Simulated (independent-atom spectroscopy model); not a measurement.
# YbMnGe: electron backscattering and penetration

Material: YbMnGe, density 7.981 g/cm³ (from a cell in the Crystallography Open Database). Simulated by single-scattering Monte Carlo in a thick homogeneous target (6000 tracks per energy, so values carry statistical noise): Dirac partial-wave elastic cross sections of free atoms and continuous slowing down by the Joy-Luo formula, without straggling or secondary electrons. Tracks are followed down to 3 % of the beam energy or 100 eV, whichever is larger.

Input settings:

```yaml
task: "sem"
elements: ["Yb", "Mn", "Ge"]
counts: [1, 1, 1]
density: 7.981   # g/cm^3
beam_energy: [2, 7, 20]   # keV
tilt: 70   # deg
```

Beam tilt 70° from the normal.

```csv
beam (keV),backscatter coefficient,mean exit energy / beam energy,depth holding 99 % of tracks (nm),median deposition depth (nm),radius holding 90 % of exits (nm)
2,0.59,0.76,34,6.4,21
7,0.62,0.81,200,47,120
20,0.64,0.85,1100,270,580
```

Run: 0.70 s of CPU time on 1 thread of Intel(R) Xeon(R) Processor @ 2.60GHz (shared host), peak memory 0.87 GiB.
